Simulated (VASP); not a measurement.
# ZrIr3 (Pm-3m) in VASP: single point with PBE

Aim: the single point of ZrIr3 with PBE.

Everything below comes from runs of VASP 6.6.1. Logs are shortened: lines on timing, memory, paths and dates and some standing lists are left out, and cuts for length are marked.

**1. Starting point**

Symmetry: Pm-3m, No. 221, cubic system. The conventional cell has a = 3.940 Å, b = 3.940 Å, c = 3.940 Å, α = 90.00°, β = 90.00°, γ = 90.00°. Around Zr (site symmetry m-3m) lie 12 Ir at 2.79 Å. Ir (site symmetry 4/mmm) is surrounded by 4 Zr at 2.79 Å and 8 Ir at 2.79 Å.

**2. Single point, PBE**

File INCAR:

```
ALGO = Fast ; EDIFF = 1E-7
ENCUT = 520 ; GGA = PE
ISIF = 2 ; ISMEAR = -1
LASPH = T ; LCHARG = T
LELF = T ; LREAL = F
LVHAR = T ; LWAVE = F
NBANDS = 28 ; NELM = 100
PREC = Accurate ; SIGMA = 0.03
```

File KPOINTS:

```
k-points
0
Gamma
  9 9 9
```

File POSCAR:

```
ZrIr3
1.0
    3.9400000000      0.0000000000      0.0000000000
    0.0000000000      3.9400000000      0.0000000000
    0.0000000000      0.0000000000      3.9400000000
Zr Ir
1 3
Direct
    0.0000000000      0.0000000000      0.0000000000
    0.0000000000      0.5000000000      0.5000000000
    0.5000000000      0.0000000000      0.5000000000
    0.5000000000      0.5000000000      0.0000000000
```

Potentials or basis: VASP PAW PBE potentials, release 64 (Zr_sv, Ir).

Run with:

```bash
$ cat potpaw_PBE.64/Zr_sv/POTCAR potpaw_PBE.64/Ir/POTCAR > POTCAR
$ mpirun -np 1 vasp_std > vasp.out
```

OUTCAR:

```text
EDIFF = 1E-7
   ENCUT = 520
   GGA = PE
   ISIF = 2
   ISMEAR = -1
   LASPH = T
   LREAL = F
   NELM = 100
   PREC = Accurate

 ion  position               nearest neighbor table
   1  0.000  0.000  0.000-   2 2.79   3 2.79   4 2.79   2 2.79   3 2.79   2 2.79   4 2.79   2 2.79
                             3 2.79   4 2.79   3 2.79   4 2.79
   2  0.000  0.500  0.500-   1 2.79   3 2.79   4 2.79   1 2.79   4 2.79   1 2.79   3 2.79   1 2.79
                             3 2.79   4 2.79   4 2.79   3 2.79
   3  0.500  0.000  0.500-   1 2.79   2 2.79   4 2.79   1 2.79   4 2.79   2 2.79   4 2.79   4 2.79
                             1 2.79   2 2.79   1 2.79   2 2.79
   4  0.500  0.500  0.000-   1 2.79   2 2.79   3 2.79   2 2.79   3 2.79   1 2.79   3 2.79   3 2.79
                             1 2.79   2 2.79   2 2.79   1 2.79

  LATTYP: Found a simple cubic cell.
 ALAT       =     3.9400000000

  Lattice vectors:

 A1 = (   3.9400000000,   0.0000000000,   0.0000000000)
 A2 = (   0.0000000000,   3.9400000000,   0.0000000000)
 A3 = (   0.0000000000,   0.0000000000,   3.9400000000)

Analysis of symmetry for initial positions (statically):
=====================================================================
 Subroutine PRICEL returns:
 Original cell was already a primitive cell.

 Routine SETGRP: Setting up the symmetry group for a
 simple cubic supercell.

 Subroutine GETGRP returns: Found 48 space group operations
 (whereof 48 operations were pure point group operations)
 out of a pool of 48 trial point group operations.

The static configuration has the point symmetry O_h .

Analysis of symmetry for dynamics (positions and initial velocities):
=====================================================================
 Subroutine PRICEL returns:
 Original cell was already a primitive cell.

 Routine SETGRP: Setting up the symmetry group for a
 simple cubic supercell.

 Subroutine GETGRP returns: Found 48 space group operations
 (whereof 48 operations were pure point group operations)
 out of a pool of 48 trial point group operations.

The dynamic configuration has the point symmetry O_h .

 Subroutine INISYM returns: Found 48 space group operations
 (whereof 48 operations are pure point group operations),
 and found     1 'primitive' translations

----------------------------------------------------------------------------------------

                                     Primitive cell

  volume of cell :      61.1630

  direct lattice vectors                    reciprocal lattice vectors
     3.940000000  0.000000000  0.000000000     0.253807107  0.000000000  0.000000000
     0.000000000  3.940000000  0.000000000     0.000000000  0.253807107  0.000000000
     0.000000000  0.000000000  3.940000000     0.000000000  0.000000000  0.253807107

  length of vectors
     3.940000000  3.940000000  3.940000000     0.253807107  0.253807107  0.253807107

  position of ions in fractional coordinates (direct lattice)
     0.000000000  0.000000000  0.000000000
     0.000000000  0.500000000  0.500000000
     0.500000000  0.000000000  0.500000000
     0.500000000  0.500000000  0.000000000

  ion indices of the primitive-cell ions
   primitive index   ion index
                 1           1
                 2           2
                 3           3
                 4           4

----------------------------------------------------------------------------------------

 KPOINTS: k-points

Automatic generation of k-mesh.
 Grid dimensions read from file:
 generate k-points for:    9    9    9

 Generating k-lattice:

  Cartesian coordinates                     Fractional coordinates (reciprocal lattice)
     0.028200790  0.000000000  0.000000000     0.111111111  0.000000000  0.000000000
     0.000000000  0.028200790  0.000000000     0.000000000  0.111111111  0.000000000
     0.000000000  0.000000000  0.028200790     0.000000000  0.000000000  0.111111111

  Length of vectors
     0.028200790  0.028200790  0.028200790

  Shift w.r.t. Gamma in fractional coordinates (k-lattice)
     0.000000000  0.000000000  0.000000000

 Subroutine IBZKPT returns following result:
 ===========================================

 Found     35 irreducible k-points:

 Following reciprocal coordinates:
            Coordinates               Weight
  0.000000  0.000000  0.000000      1.000000
  0.111111  0.000000  0.000000      6.000000
  0.222222  0.000000  0.000000      6.000000
  0.333333  0.000000  0.000000      6.000000
  0.444444  0.000000  0.000000      6.000000
  0.111111  0.111111  0.000000     12.000000
[... 16 lines left out ...]
  0.333333  0.333333  0.111111     24.000000
  0.444444  0.333333  0.111111     48.000000
 [... further k-points ...]
   k-points           NKPTS =     35   k-points in BZ     NKDIM =     35   number of bands    NBANDS=     28
   number of dos      NEDOS =    301   number of ions     NIONS =      4
   total plane-waves  NPLWV =  27000
   dimension x,y,z NGX =    30 NGY =   30 NGZ =   30
   dimension x,y,z NGXF=    60 NGYF=   60 NGZF=   60
   ions per type =               1   3
   NGX,Y,Z   is equivalent  to a cutoff of  12.66, 12.66, 12.66 a.u.
   NGXF,Y,Z  is equivalent  to a cutoff of  25.32, 25.32, 25.32 a.u.
 SYSTEM =  unknown system
   PREC   = accura    normal or accurate (medium, high low for compatibility)
   ISTART =      0    job   : 0-new  1-cont  2-samecut
   ICHARG =      2    charge: 1-file 2-atom 10-const
   ISPIN  =      1    spin polarized calculation?
   LNONCOLLINEAR =      F non collinear calculations
   LSORBIT =      F    spin-orbit coupling
   LASPH  =      T    aspherical Exc in radial PAW
   ENCUT  =  520.0 eV  38.22 Ry    6.18 a.u.   7.33  7.33  7.33*2*pi/ulx,y,z
   NELM   =    100;   NELMIN=  2; NELMDL= -5     # of ELM steps
   EDIFF  = 0.1E-06   stopping-criterion for ELM
   LREAL  =      F    real-space projection
   EDIFFG = 0.1E-05   stopping-criterion for IOM
   NSW    =      0    number of steps for IOM
   IBRION =     -1    ionic relax: 0-MD 1-quasi-New 2-CG
   NFREE  =      0    steps in history (QN), initial steepest desc. (CG)
   ISIF   =      2    stress and relaxation
   ISYM   =      2    0-nonsym 1-usesym 2-fastsym
   POTIM  = 0.5000    time-step for ionic-motion
   TEBEG  =    0.0;   TEEND  =   0.0 temperature during run
   PSTRESS=    0.0 pullay stress
   NELECT =      39.0000    total number of electrons
   NUPDOWN=      -1.0000    fix difference up-down
   EMIN   =  10.00;   EMAX   =-10.00  energy-range for DOS
   EFERMI =   0.00;   METHOD = LEGACY
   ISMEAR =    -1;   SIGMA  =   0.03  broadening in eV -4-tet -1-fermi 0-gaus
   EFERMI_NEDOS =   21; number of points for ismear=-14 and -15
   IALGO  =     68    algorithm
   IMIX   =      4    mixing-type and parameters
     AMIX     =   0.40;   BMIX     =  1.00
     AMIX_MAG =   1.60;   BMIX_MAG =  1.00
  volume/ion in A,a.u.               =      15.29       103.19
  Fermi-wavevector in a.u.,A,eV,Ry     =   1.409073  2.662762 27.014185  1.985487
  Thomas-Fermi vector in A             =   2.531166
   LORBIT       =      0    0 simple, 1 ext, 2 COOP (PROOUT), +10 PAW based schemes
   GGA     = PE    functional components
   LHFCALC =     F    Hartree Fock is set to
   AEXX    =    0.0000 exact exchange contribution
   IVDW    =     0    specifies the selected vdW correction
   LEPSILON=     F    determine dielectric tensor
   LRPA    =     F    only Hartree local field effects (RPA)
 non-spin polarized calculation
 RMM-DIIS sequential band-by-band and
  energy-cutoff  :      520.00
  volume of cell :       61.16
 maximum number of plane-waves:      1667
 NGX is ok and might be reduce to    30
   NGX = 15   NGY = 15   NGZ = 15

 number of electron      38.9999999 magnetization

 Free energy of the ion-electron system (eV)
  ---------------------------------------------------
  ext. energy  EPLUGINS =         0.00000000
  ---------------------------------------------------
  free energy    TOTEN  =       -38.03072874 eV

  energy without entropy =      -38.02278155  energy(sigma->0) =      -38.02675515

 E-fermi :  10.0218     XC(G=0): -13.4247

 val. band max:       10.0121687283   @ k =   0.0000   0.0000   0.0000
 cond. band min:      10.0325095945   @ k =   0.1111   0.0000   0.0000
 fundamental gap:      0.0203408662
 Fermi energy:        10.0218115563

 k-point     1 :       0.0000    0.0000    0.0000
  band No.  band energies     occupation
      1     -38.0899      2.00000
      2     -16.1935      2.00000
      3     -16.1935      2.00000
      4     -16.1935      2.00000
      5       0.9740      2.00000
      6       3.7321      2.00000
[... 20 lines left out ...]
     27      16.0291      0.00000
     28      16.0291      0.00000

 k-point     2 :       0.1111    0.0000    0.0000
  band No.  band energies     occupation
      1     -38.0889      2.00000
      2     -16.2100      2.00000
      3     -16.1963      2.00000
      4     -16.1963      2.00000
      5       1.1525      2.00000
      6       3.8369      2.00000
[... 20 lines left out ...]
     27      16.1938      0.00000
     28      16.1938      0.00000

 k-point     3 :       0.2222    0.0000    0.0000
  band No.  band energies     occupation
      1     -38.0864      2.00000
      2     -16.2517      2.00000
      3     -16.2033      2.00000
      4     -16.2033      2.00000
      5       1.6665      2.00000
      6       4.0949      2.00000
[... 20 lines left out ...]
     27      17.1079      0.00000
     28      17.1079      0.00000

 k-point     4 :       0.3333    0.0000    0.0000
  band No.  band energies     occupation
      1     -38.0835      2.00000
      2     -16.2984      2.00000
      3     -16.2113      2.00000
      4     -16.2113      2.00000
      5       2.4382      2.00000
      6       4.3521      2.00000
[... 578 lines left out ...]
     27      17.2257      0.00000
     28      17.9961      0.00000

 k-point    23 :       0.3333    0.3333    0.1111
  band No.  band energies     occupation
      1     -38.0800      2.00000
      2     -16.2909      2.00000
      3     -16.2655      2.00000
      4     -16.2303      2.00000
      5       3.5257      2.00000
      6       5.0593      2.00000
[... 20 lines left out ...]
     27      16.8181      0.00000
     28      17.2544      0.00000

 k-point    24 :       0.4444    0.3333    0.1111
  band No.  band energies     occupation
      1     -38.0791      2.00000
      2     -16.2966      2.00000
      3     -16.2723      2.00000
      4     -16.2339      2.00000
      5       4.0642      2.00000
      6       4.8322      2.00000
[... 20 lines left out ...]
     27      16.9060      0.00000
     28      17.0788      0.00000

 [... further k-points ...]
[... 5 lines left out ...]
  --------------------------------------------------------------------------------------
  -------------------------------------------------------------------------------------
  Total        3.1214274      3.1214274      3.1214274      0.0000000     -0.0000000     -0.0000000
  in kB       81.7664532     81.7664532     81.7664532      0.0000000     -0.0000000     -0.0000000
  external PRESSURE =      81.7664532 kB  Pullay stress =       0.0000000 kB

 VOLUME and BASIS-vectors are now :
 -----------------------------------------------------------------------------
  energy-cutoff  :      520.00
  volume of cell :       61.16
      direct lattice vectors                 reciprocal lattice vectors
     3.940000000  0.000000000  0.000000000     0.253807107  0.000000000  0.000000000
     0.000000000  3.940000000  0.000000000     0.000000000  0.253807107  0.000000000
     0.000000000  0.000000000  3.940000000     0.000000000  0.000000000  0.253807107

 POSITION                                       TOTAL-FORCE (eV/Angst)
 -----------------------------------------------------------------------------------
      0.00000      0.00000      0.00000         0.000000      0.000000      0.000000
      0.00000      1.97000      1.97000         0.000000      0.000000      0.000000
      1.97000      0.00000      1.97000         0.000000      0.000000      0.000000
      1.97000      1.97000      0.00000         0.000000      0.000000      0.000000
 -----------------------------------------------------------------------------------
    total drift:                                0.000000      0.000000     -0.000000

  FREE ENERGIE OF THE ION-ELECTRON SYSTEM (eV)
  ---------------------------------------------------
  free  energy   TOTEN  =       -38.0307287434 eV

  energy  without entropy=      -38.0227815480  energy(sigma->0) =      -38.02675515
```

It took 68 s on 1 thread of Intel Xeon 6975P-C (Granite Rapids), shared host; peak memory 0.19 GiB.

Results:

```yaml
Free_energy: -38.0307 eV
Pressure: 8.2 GPa
Band_gap_on_the_k_mesh: none (metal or under the smearing width)
```

Spin-orbit coupling is left out, which matters for the levels of Ir.
